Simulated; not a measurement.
# WC: energies, forces and stress near the listed structure, part 2 of 2

Aim: see how energy, forces, stress and gap of WC answer to random distortions, further strains and shifts, swapped elements, other functionals. Nothing is relaxed unless a step says so.

DFT PBEsol, scalar-relativistic, plane waves, PAW. Earlier steps stand in the parts before.

## (10) A change within a subgroup

Against the listed cell: strain xx, yy, zz, yz, xz, xy = -6.6, -3.4, +1.0, +3.6, +2.1, +2.7 %; atoms moved by 0.25 Å root mean square, at most 0.25 Å.

input.yaml

```yaml
crystal:
  lattice:
    - [2.7103155568, 0.078748614, 0.0604464499]
    - [-1.2869594782, 2.386551012, 0.0604566512]
    - [0.05895636, 0.1021269, 2.8575729]
  atoms:
    - { symbol: W, position: [0.0497629705, -0.0497629705, 0.0] }
    - { symbol: C, position: [0.6169036962, 0.3830963038, 0.5] }
basis:
  ecutwfc: 420
kpoints:
  mp_grid: { grid: [16, 16, 12] }
hamiltonian:
  xc: pbesol
scf:
  occupations: { method: gaussian, width: 0.1 }
output:
  forces: true
  stress: true
  eigenvalues: true
  write_density: true
  write_potential: true
  elf: true
  volumetric_format: npy
```

On the command line:

```
$ dft run input.yaml --threads 1 --pin off --max-ram 1331MiB --backend cpu --events-out ev --progress --plain --runs-dir out
```

Standard output:

```text
Warning: 1 symmetry operations that the atoms keep within the bar at which the run's group was sought (crystal.symmetry.tolerance 1.0e-5, or twice it) were not taken beside the 1 unitary ones that the detection took (of a slab, those that keep its plane). If the more symmetric cell is meant, write the vectors of crystal.lattice to more decimals, or, with the positions in fractional coordinates, give it by lengths and angles (which lays the cell in the standard orientation, to which the deck's other Cartesian keys then refer), with the lengths that are meant to be equal typed equal, the angles likewise, and each angle that the symmetry fixes typed at its exact value (of a frozen-density pass: in the run whose state it reads). The detection then takes those 1 too, where the atoms keep them as a group. The lattice (crystal.lattice as typed, or as saved on a frozen-density pass laid at its state's geometry) misses each of them by more than the tolerance, the farthest off changing a squared length by the fraction 2.1e-5. The run does not impose them: its cell is that one, or, where this deck is also told that its lattice was moved onto its group, that cell laid onto the operations that were taken. If the cell is strained on purpose, what lies past the tolerance is rightly left out.
Warning: RAYON_NUM_THREADS=1 ignored (pool sized by the plan → 1); use --threads N
Engine: dft, x86_64-unknown-linux-gnu
Pseudopotentials: kind: paw
Pseudopotential: W, paw, valence charge 14, recommended cutoff 420 eV (normal), W.paw
Pseudopotential: C, paw, valence charge 4, recommended cutoff 420 eV (normal), C.paw
Functional definition: PBEsol
  exchange = pbesol_x
  correlation = pbesol_c
Crystal: 2 atoms, lattice volume = 18.740 Å³
Basis set: ecut = 420 eV, 367 PW (Γ), exchange–correlation on 40×40×40 points (8 copies of the dense FFT grid, shifted against one another)
Bands: 13, of which v1, the nominal top of the filled ones, is band 9 counted from 1 (8 counted from 0)
Symmetry: 1 space group operations
Space group: P1 (ITA 1), of the structure as read, at distance tolerance 2.7e-5 Å
k-points: 1540 of 3072 (time reversal used)
Non-local potential: W, projectors of the file, l = 0: 3, l = 1: 2, l = 2: 2, l = 3: 1
Non-local potential: C, projectors of the file, l = 0: 2, l = 1: 2, l = 2: 1
PAW form: soft (Blöchl's): semilocal exchange-correlation on the pseudo side does not see the compensation charge
PAW frozen core: W, regenerated for the run's functional, and the local potential with it (the file was generated under x = pbe(κ = 0.804, μ = 0.2195149727645171), c = pbe(β = 0.06672455060314922))
PAW frozen core: C, regenerated for the run's functional, and the local potential with it (the file was generated under x = pbe(κ = 0.804, μ = 0.2195149727645171), c = pbe(β = 0.06672455060314922))
PAW one-centre angular grid: W, 590 points (default); XC on 64 Gauss nodes
PAW one-centre angular grid: C, 110 points (default); XC on 64 Gauss nodes
Initial density: superposition of atomic densities (neutral atoms: chi_scale 0, normalization atom), corrected by the library's trained network
Initial wavefunctions: pseudopotential atomic-orbital guess
Functional: x = pbesol(κ = 0.804, μ = 0.12345679012345678), c = pbesol(β = 0.046)
SCF iter   1: F=—  HF=-10501.776720 eV  |F-HF|=—  |Δ(HF+E_count)|=         —  Δρ=1.74e-2  dr2=5.09e-2  ethr=1.77e-3  ⟨swp⟩=5.1  Hψ=99275  notcnv=0
preconditioner: auto → none  [metal: Δε(μ)=0.025 eV  Ē_g=10.731 eV  σ=0.100 eV  W_gap=0.14  n_scr=6 (ndim 8)  ℏωp=27.1 eV  f_vac=0.000  D(μ)=0.44/eV (n_scr^D=0)  sad-step TF]
SCF iter   2: F=—  HF=-10501.770953 eV  |F-HF|=—  |Δ(HF+E_count)|=   5.77e-3  Δρ=1.13e-2  dr2=2.43e-2  ethr=2.83e-4  ⟨swp⟩=1.0  Hψ=32340  notcnv=0
SCF iter   3: F=—  HF=-10501.765471 eV  |F-HF|=—  |Δ(HF+E_count)|=   5.48e-3  Δρ=1.10e-3  dr2=1.15e-4  ethr=1.35e-4  ⟨swp⟩=2.4  Hψ=27266  notcnv=0
SCF iter   4: F=—  HF=-10501.765422 eV  |F-HF|=—  |Δ(HF+E_count)|=   4.89e-5  Δρ=2.90e-4  dr2=6.26e-6  ethr=6.41e-7  ⟨swp⟩=2.0  Hψ=31484  notcnv=0
SCF iter   5: F=—  HF=-10501.765413 eV  |F-HF|=—  |Δ(HF+E_count)|=   8.52e-6  Δρ=6.17e-5  dr2=3.25e-7  ethr=3.48e-8  ⟨swp⟩=2.1  Hψ=28919  notcnv=0
SCF iter   6: F=-10501.765413 eV  HF=-10501.765413 eV  |F-HF|=5.60e-9  |Δ(HF+E_count)|=   4.19e-8  Δρ=9.22e-6  dr2=9.50e-9  ethr=5.56e-10  ⟨swp⟩=10.6  Hψ=140287  notcnv=0
SCF 1 converged in 6 iterations: F = -10501.765413 eV  dr2 = 9.50e-9
SCF converged after 6 iterations
Free energy (F): -10501.765413 eV
Harris-Foulkes:  -10501.765413 eV  (|F-HF|=5.60e-9)
Internal energy: -10501.763076 eV  (E = F + TS)
E sigma→0 (E₀):  -10501.764245 eV
Entropy (-TS):   -0.002338 eV (-1.169 meV/atom)
Fermi energy:    23.861507 eV
--- Per-component energies (eV) ---
  E_band       = -15.461030
  E_kinetic    = 553.342176
  E_local      = -600.293457  (includes V_loc(G=0)·N_el)
  E_nonlocal   = 31.054287
  E_hartree    = 219.697993
  E_xc         = -317.796276
  E_vxc        = -304.256982  (∫ρ·V_xc dr)
  E_paw        = -8532.105640  (= ΣΔE_a)
  E_vpaw       = -134.701018  (= ΣTr[D̂ρ^β])
  E_aug_tail   = -0.000066  (compensation charges beyond the density's cutoff)
  E_ewald      = -1855.904985
  E_core_change = 0.242893  (= ΣΔE_core)
  E_smearing   = -0.002338  (= −TS)
  E_closure    = -0.000000  (closes the sum)
  Σ components = -10501.765413   (vs F -10501.765413, Δ=0.00e0)
--- Forces (eV/Å), atoms counted from 1 ---
  atom   1  W     -3.98094123     2.29849165    -0.00010340
  atom   2  C      3.98094590    -2.29849459     0.00010520
  max |Σ_I F_I| component: 4.66e-6 eV/Å
--- Stress (GPa, compression-positive) ---
       64.983944       8.658092     -24.873667
        8.658092      74.987996     -43.082826
      -24.873667     -43.082826      60.791757
  P = ⅓ Tr σ = 66.9212 GPa (669.212 kbar)
--- Band table (eV; the first three rows and the last of 1540) ---
  k-point 0: bands = ["-50.4987", "-14.7994", "-14.4241", "-14.0942", "7.6821", "17.8577", "20.3679", "20.8417", "22.4254", "25.3792", "25.5514", "26.2050", "27.4696"]
  k-point 1: bands = ["-50.4960", "-14.8520", "-14.4220", "-14.0908", "7.8704", "17.7583", "20.3306", "20.8762", "22.5004", "23.8986", "26.1949", "26.8543", "27.6437"]
  k-point 2: bands = ["-50.4886", "-14.9968", "-14.4124", "-14.0816", "8.4112", "17.3667", "20.1938", "20.9900", "22.4936", "23.0308", "26.1238", "26.5736", "29.2832"]
  k-point 1539: bands = ["-50.3176", "-15.4301", "-15.2495", "-14.7463", "12.9294", "14.6269", "16.3974", "16.8277", "26.3164", "28.4442", "28.9366", "30.5134", "32.5385"]
```

It took 97 s on 1 thread of an x86-64 CPU, shared host.

The SCF converged, but the job hit its time limit in the analysis after it, so its record is incomplete and it isn't used below.

## (11) All points side by side

The summary covers parts 1 to 2.

```
step                                               case  energy (meV/atom)  pressure (GPa)  largest force (eV/Å)  gap on the mesh (eV)
   2                    a change within the space group               +0.0            47.9                  0.00                  0.00
   5             random moves and strain, cell strained            +859.5*            -3.5                  7.91                  0.00
   6       another functional, on a distorted cell: PBE                n/a           -26.5                  0.00                  0.00
   9  substitution of an element, cell strained: W → Mo                n/a            29.6                  0.00                  0.00
  10                         a change within a subgroup            timeout
```

Energies are counted from step 2, with the smearing taken to zero; a star marks another k mesh, which can shift energies by itself, so starred rows don't rank against the others. Other atoms or functionals have another zero of energy (n/a). A gap of 0.00 means none on the mesh at this level.

Among the distorted cells of the listed formula and level the largest force, 7.91 eV/Å, comes in step 5, shared by 2 atoms. The distorted cells of the listed formula and level show no gap on the mesh. The runs treat W without spin-orbit coupling.
